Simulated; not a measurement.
**HgTe with iodine replacing Te — gradients around a point defect**

Defect: iodine replacing Te, cell charge +1, 24 atoms; a supercell of HgTe (space group P3_221) built from a computed structure from the Materials Project (it need not be an observed phase), with all atoms left at the host's positions.

Space group C2 (No. 5); a = 16.1528, b = 9.3259, c = 10.4080 Å.

| site | Wyckoff | site symmetry | x | y | z |
| --- | --- | --- | --- | --- | --- |
| Hg1 | 2a | 2 | 0.0000 | 0.3442 | 0.0000 |
| Hg2 | 4c | 1 | 0.7500 | 0.5942 | 0.0000 |
| Hg4 | 2a | 2 | 0.0000 | 0.8442 | 0.0000 |
| Hg5 | 4c | 1 | 0.0779 | 0.0779 | 0.6667 |
| Hg6 | 4c | 1 | 0.8279 | 0.3279 | 0.6667 |
| Hg7 | 4c | 1 | 0.3279 | 0.3279 | 0.6667 |
| Hg8 | 4c | 1 | 0.0779 | 0.5779 | 0.6667 |
| I | 2b | 2 | 0.0000 | 0.2569 | 0.5000 |
| Te14 | 4c | 1 | 0.7500 | 0.5069 | 0.5000 |
| Te16 | 2b | 2 | 0.0000 | 0.7569 | 0.5000 |
| Te17 | 4c | 1 | 0.1216 | 0.1216 | 0.1667 |
| Te18 | 4c | 1 | 0.8716 | 0.3716 | 0.1667 |
| Te19 | 4c | 1 | 0.3716 | 0.3716 | 0.1667 |
| Te20 | 4c | 1 | 0.1216 | 0.6216 | 0.1667 |

One atom of each set is listed; the run and its k-mesh use a cell of 24 atoms with edges of 9.33, 9.33, 10.41 Å.

Level of theory: DFT, PBE, plane waves and PAW, scalar-relativistic, 420 eV cutoff, Γ-centred 3×3×2 k-points, Fermi–Dirac smearing 0.01 eV, cell charge +1.

Conventions: |V_zz| ≥ |V_yy| ≥ |V_xx|, η = (V_xx − V_yy)/V_zz, C_Q = eQV_zz/h.

Moments used: Q(127I) = -688.2 mb; Q(201Hg) = 387.0 mb. A dash for C_Q marks nuclei without such a moment.

The last gradient column comes from a run on the pure host: its own cell of 6 atoms at the same lattice, PBE, 8×8×4 k-points, atoms as given. Small differences can come from the two k-meshes.

Question: List the sites by distance from the defect with their parameters.

Answer: The run is not spin-polarised.

| site | atoms alike | distance (Å) | to the next image (Å) | V_zz (10²¹ V/m²) | η | C_Q (MHz) | V_zz (η) in the pure host |
| --- | --- | --- | --- | --- | --- | --- | --- |
| I | 1 | 0.00 | 9.33 | -39.1 | 0.58 | 650 | Te -37.5 (0.58) |
| Hg5 | 2 | 2.72 | 7.65 | -31.4 | 0.16 | -294 | -42.4 (0.09) |
| Hg6 | 2 | 3.34 | 6.86 | -45.8 | 0.28 | -428 | -42.4 (0.09) |
| Hg8 | 2 | 3.68 | 6.68 | -42.7 | 0.10 | -399 | -42.4 (0.09) |
| Te17 | 2 | 4.18 | 7.32 | -38.8 | 0.54 | – | -37.5 (0.58) |
| Te18 | 2 | 4.18 | 7.32 | -34.7 | 0.61 | – | -37.5 (0.58) |
| Te14 | 2 | 4.66 | 4.66 | -35.9 | 0.60 | – | -37.5 (0.58) |
| Te16 | 1 | 4.66 | 4.66 | -38.7 | 0.49 | – | -37.5 (0.58) |
| Hg7 | 2 | 5.17 | 5.61 | -42.0 | 0.09 | -393 | -42.4 (0.09) |
| Te19 | 2 | 5.41 | 7.01 | -44.3 | 0.70 | – | -37.5 (0.58) |
| Hg2 | 2 | 6.76 | 6.76 | -41.8 | 0.09 | -391 | -42.4 (0.09) |

The nearest sites are listed, then the nearest (where missing) and the farthest of each element: 11 of 14 sites, with |V_zz| up to 42.0 on the others.

Against the pure host, among the host's own atoms, the gradient tensor moves most on Te19 at 5.41 Å, by 14.20 along its most changed direction (V_zz from -37.5 to -44.3); on Hg2, the farthest listed (6.76 Å), it moves by 0.66.

The impurity has 2 Hg at 2.72 Å, angle 104°; also 2 Hg at 3.34 Å.

The defect repeats with the cell of 24 atoms, so it feels its images. Te14, Te16, Hg7 and Hg2 lie about as near to a second image as to the first, so V_zz and η there (zeros too) aren't those beside a lone defect. A uniform background compensates the cell's charge. Spin–orbit coupling is left out, which by the program's warning shifts gradients at and beside heavy atoms such as Hg by some per cent, and by up to a factor of two. The neighbours have not yet relaxed around the defect (largest force 0.83 eV/Å), and relaxing can change the values around it severalfold.

Hardware: 4 threads of Arm Neoverse V1 (aarch64; 8 cores open to the job, memory cap 8.0 GiB, no GPU), a shared host with a load of 0.4 a core. Wall time 96 s, CPU time 6 min, peak memory 4.1 GiB.
